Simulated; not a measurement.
RbGe: which magnetic state is lowest?

Theory: DFT r2SCAN, scalar-relativistic, plane waves, PAW.

```
Rb Ge
1.0
     0.00000    3.59307    3.59307
     3.59307    0.00000    3.59307
     3.59307    3.59307    0.00000
Rb Ge
1 1
Direct
  0.00000 0.00000 0.00000
  0.50000 0.50000 0.50000
```

| Item | Value |
| --- | --- |
| plane-wave cutoff | 500 eV |
| Γ-centred k-mesh | 10×10×10 |
| occupation rule | Gaussian smearing, 0.1 eV |
| list of starting moments (μB, in atom order) | 0 1 |
| check for lower electronic states after the SCF | off |

All runs keep this geometry, which isn't relaxed for the lowest state (largest force there 0.000 eV/Å, pressure 0.9 GPa) and needn't be a stable compound; relaxing each order can shift differences of a few meV. A propagation vector, in units of the reciprocal vectors, doubles the cell, which takes an equally dense mesh. Site moments are spin moments in atom-centred spheres that scale with the neighbour distance. The states are those that the runs reached from these starts; a lower one can exist.

Question: Starts tried: no spin; ferromagnetic; antiferromagnetic, doubled cell, propagation vector (0, 1/2, 1/2). Which state comes out lowest, and what are the moments?

Answer: The lowest state is antiferromagnetic, reached from the start “antiferromagnetic, doubled cell, propagation vector (0, 1/2, 1/2)”, with site moments (μB) Rb -0.05, Ge +1.64, Rb +0.05, Ge -1.64.

```tsv
start	ends	energy above lowest (meV/atom)	site moments (μB)	gap on mesh (eV)	P (GPa)
no spin	non-magnetic	346	none over 0.05	metal	-0.2
ferromagnetic	ferromagnetic	104	Rb +0.16, Ge +1.76	0.09	1.5
antiferromagnetic, doubled cell, propagation vector (0, 1/2, 1/2)	antiferromagnetic	0.00	Rb -0.05, Ge +1.64, Rb +0.05, Ge -1.64	0.71	0.9
```

Cost: 3 runs of about 5.6 core-minutes in all, on Arm Neoverse N1 (shared hosts).